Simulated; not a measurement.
**Field gradients of CeSiO4 from run to run**

Cell of run 1: a structure deposited in the COD, atoms as given.

Space group I4_1/amd:1 (No. 141); a = 6.9564, c = 6.1953 Å.

```csv
site,Wyckoff,site symmetry,x,y,z
Ce,4a,-4m2,0.0000,0.5000,0.2500
Si,4b,-4m2,0.5000,0.0000,0.2500
O,16h,.m.,0.5000,0.3202,0.8239
```

One atom of each set is listed; the run and its k-mesh use a cell of 12 atoms with edges of 5.81, 5.81, 5.81 Å.

Relaxed positions (PBE, cell held):

Ce (0.0000, 0.5000, 0.2500)
Si (0.5000, 0.0000, 0.2500)
O (0.5000, 0.3194, 0.8312)

All runs are DFT with the program (plane waves and PAW, scalar-relativistic unless spin–orbit coupling is named, Γ-centred meshes, Fermi–Dirac smearing where given) in this cell.

Run 1: PBE, atoms as given; 420 eV, 5×5×5 k-points, smearing 0.02 eV.
Run 2: PBE, atoms relaxed; 420 eV, 5×5×5 k-points, smearing 0.02 eV.
Run 3: r2SCAN, at the relaxed atoms; 500 eV, 5×5×5 k-points, smearing 0.02 eV.
Run 4: LDA, at the relaxed atoms; 420 eV, 5×5×5 k-points, smearing 0.02 eV.

Task: What does each run give, and what moves the gradients most?

Result: 

```
run    Ce V_zz (η)   Si V_zz (η)   O V_zz (η)
  1   -2.81 (0.00)  -2.29 (0.00)  4.73 (0.34)
  2  -0.054 (0.00)  -1.81 (0.00)  4.19 (0.54)
  3    0.34 (0.00)  -1.87 (0.00)  4.20 (0.51)
  4    0.24 (0.00)  -1.82 (0.00)  3.93 (0.49)
```

V_zz in 10²¹ V/m². Against run 1, the gradient tensors on these sites move by at most 2.76 in run 2 (Ce), 3.15 in run 3 (Ce), 3.05 in run 4 (Ce). Taken one at a time, the positions of the atoms (as given or relaxed) move the tensors on these sites by up to 2.76 (largest principal value of the change, on Ce), the functional (between the two that differ most) by 0.39 (Ce).

Without spin–orbit coupling the gradients at and beside Ce can be off by some per cent, at some sites by more. In runs 1, 3 the atoms aren't at the calculated equilibrium (largest force 1.1, 0.36 eV/Å). The cell isn't the equilibrium one in runs 1, 2 (calculated pressure 6, 7 GPa), and the entry's cell may itself be off.

Timing: 4 timed runs behind this (inputs of 12 atoms) took 13 to 52 s of wall time each, on one thread of Arm Neoverse V2. Launch command: `dft run input.yaml --threads 1 --pin off --max-ram 2560MiB --backend cpu --events-out ev --progress --plain --runs-dir out`. The hosts were shared, and the program was a development build.
